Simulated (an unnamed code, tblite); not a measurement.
# CsAuBr$_{3}$ with GFN1-xTB from a Python script

These are simulated results from tblite 0.8.0, not measurements. The cell began as a database structure and was relaxed with r2SCAN in plane waves (unnamed code). It may be hypothetical. All runs are without spin polarisation.

It is tetragonal, I4/mmm (No. 139); a = 7.807 Å, c = 11.486 Å in the conventional setting, 35.00 Å³ an atom. Cs is surrounded by 12 Br at 3.93–3.99 Å; Au is surrounded by 4 Br at 2.49 Å; Au is surrounded by 2 Br at 2.44 Å; Br is surrounded by 1 Au at 2.44 Å and 4 Cs at 3.93 Å; Br is surrounded by 1 Au at 2.49 Å and 4 Cs at 3.99 Å.

tblite solves periodic systems at the zone centre alone, so the script builds a cluster of 1×1×1 conventional cells (20 atoms), which folds in a coarse mesh of k points.

Input script:

```python
import json
from ase import Atoms
from ase.build import make_supercell
from ase.units import Bohr, GPa, Hartree
from tblite.interface import Calculator

atoms = Atoms(['Cs', 'Cs', 'Au', 'Au', 'Br', 'Br', 'Br', 'Br', 'Br', 'Br'],
              cell=[[-3.903417, 3.903417, 5.743221], [3.903417, -3.903417, 5.743221], [3.903417, 3.903417, -5.743221]],
              scaled_positions=[[0.25, 0.75, 0.5], [0.75, 0.25, 0.5], [-0.0, -0.0, -0.0], [0.5, 0.5, -0.0], [0.28743, 0.28743, -0.0], [0.225513, 0.774487, 0.0], [0.71257, 0.71257, -0.0], [0.225513, 0.225513, 0.451027], [0.774487, 0.225513, 0.0], [0.774487, 0.774487, 0.548973]],
              pbc=True)
cluster = make_supercell(atoms, [[0, 1, 1], [1, 0, 1], [1, 1, 0]])
calc = Calculator('GFN1-xTB', cluster.numbers, cluster.positions / Bohr, lattice=cluster.cell[:] / Bohr, periodic=cluster.pbc)
calc.set('temperature', 0.02 / Hartree)
calc.set('max-iter', 150)
res = calc.singlepoint()
levels = res.get('orbital-energies') * Hartree
nv = round(res.get('orbital-occupations').sum() / 2)
cells = len(cluster) // len(atoms)
out = {'energy_per_cell': res.get('energy') * Hartree / cells, 'homo': levels[nv - 1], 'lumo': levels[nv],
       'stress': (-res.get('virial') * Hartree / cluster.get_volume() / GPa).tolist(), 'charges': res.get('charges')[:len(atoms)].tolist(), 'electrons': 2 * nv / cells}
json.dump(out, open('results.json', 'w'))
for key, value in out.items():
    print(key, value)
```

Command: `python run.py`.

The log:

```
------------------------------------------------------------
  cycle        total energy    energy error   density error
------------------------------------------------------------
      1     -60.76965628126  -6.0688749E+01   6.5513738E-01
      2     -19.41983402856   4.1349822E+01   7.1841955E-01
      3      515.7387812125   5.3515862E+02   1.3424995E+00
      4     -11.08260268059  -5.2682138E+02   5.1482328E-01
      5     -7.707481796135   3.3751209E+00   4.6715599E-01
      6     -20.97740018401  -1.3269918E+01   3.9090604E-01
      7     -39.88142259141  -1.8904022E+01   2.9906006E-01
      8     -47.01178892362  -7.1303663E+00   2.5883288E-01
      9     -42.34001197770   4.6717769E+00   2.9319454E-01
     10     -49.61367343601  -7.2736615E+00   2.3929097E-01
     11     -58.54389296416  -8.9302195E+00   1.5062199E-01
     12     -61.10045607341  -2.5565631E+00   1.1295824E-01
     13     -61.16437866663  -6.3922593E-02   1.1121313E-01
     14     -64.21290642091  -3.0485278E+00   2.9874055E-02
     15     -64.19937452573   1.3531895E-02   2.8945242E-02
     16     -64.39035394952  -1.9097942E-01   6.0681554E-03
     17     -64.36850964311   2.1844306E-02   1.0556184E-02
     18     -64.39898423821  -3.0474595E-02   3.1020320E-03
     19     -64.40195329664  -2.9690584E-03   1.1484602E-03
     20     -64.40221184261  -2.5854597E-04   7.8267297E-04
     21     -64.40230011321  -8.8270595E-05   5.3675755E-04
     22     -64.40235469250  -5.4579293E-05   3.9568382E-04
     23     -64.40238752727  -3.2834773E-05   2.1564172E-04
     24     -64.40240075128  -1.3224010E-05   7.8271757E-05
     25     -64.40240269776  -1.9464832E-06   5.3938356E-06
     26     -64.40240268914   8.6208871E-09   7.5939058E-06
------------------------------------------------------------

energy_per_cell -876.2393202355206
homo 22.401156699489754
lumo 23.776504535631084
stress [[-0.6095311786619432, 0.001958771277519679, -0.0013406056413062266], [0.0019587712775197426, -0.6095311786578472, -0.0013406056413301191], [-0.001340605641306232, -0.001340605641330117, -0.6734553407552846]]
charges [0.7502702918371515, 0.7502702918371387, 0.2413228046525222, -0.026404379088423857, -0.3207228007270195, -0.26806825281670077, -0.320695719238651, -0.267556034402091, -0.26806825281661223, -0.26739089439981484]
electrons 66.0
```

The cycle table is in hartree for the whole cluster, and the lines after it are in eV (the energy for one cell). The printed stress is in GPa and positive in compression, and the pressure is its mean diagonal.

GFN1-xTB gives a gap of 1.38 eV. On the same cell, plane-wave PBE (unnamed code, 6×6×6 k points and the special points) gives a gap of 0.63 eV and r2SCAN a gap of 0.69 eV; on shared hosts these took about 63 and 110 core-seconds on the 10-atom cell. Spin-orbit coupling, left out in all these runs, can cut or reorder the gap by tenths of an eV, up to about 1 eV with Pb or Bi. xTB was fitted to molecules, so gaps, charges and pressures of solids can be far off, and the gap also depends on the size of the cluster.

The same script was run on cells scaled at fixed shape and fractional coordinates:

| volume (Å³/atom) | energy (meV/atom) | pressure (GPa, positive in compression) | gap (eV) |
| --- | --- | --- | --- |
| 30.80 | 39.7 | 4.31 | 1.98 |
| 32.90 | 3.9 | 1.36 | 1.65 |
| 35.00 | 0.0 | -0.63 | 1.38 |
| 37.10 | 17.6 | -1.96 | 1.14 |
| 39.20 | 49.6 | -2.86 | 0.94 |

A Birch-Murnaghan fit puts the minimum at 34.24 Å³/atom, 2.2 % below the given cell, with a bulk modulus of 30.5 GPa at fixed shape.

xTB was fitted mostly to molecules, and a small cluster samples few k points, so gaps, pressures and kinks along a curve can be far from a solid's.

Spin-orbit coupling is left out, which matters wherever the heavy atoms make up the band edges.
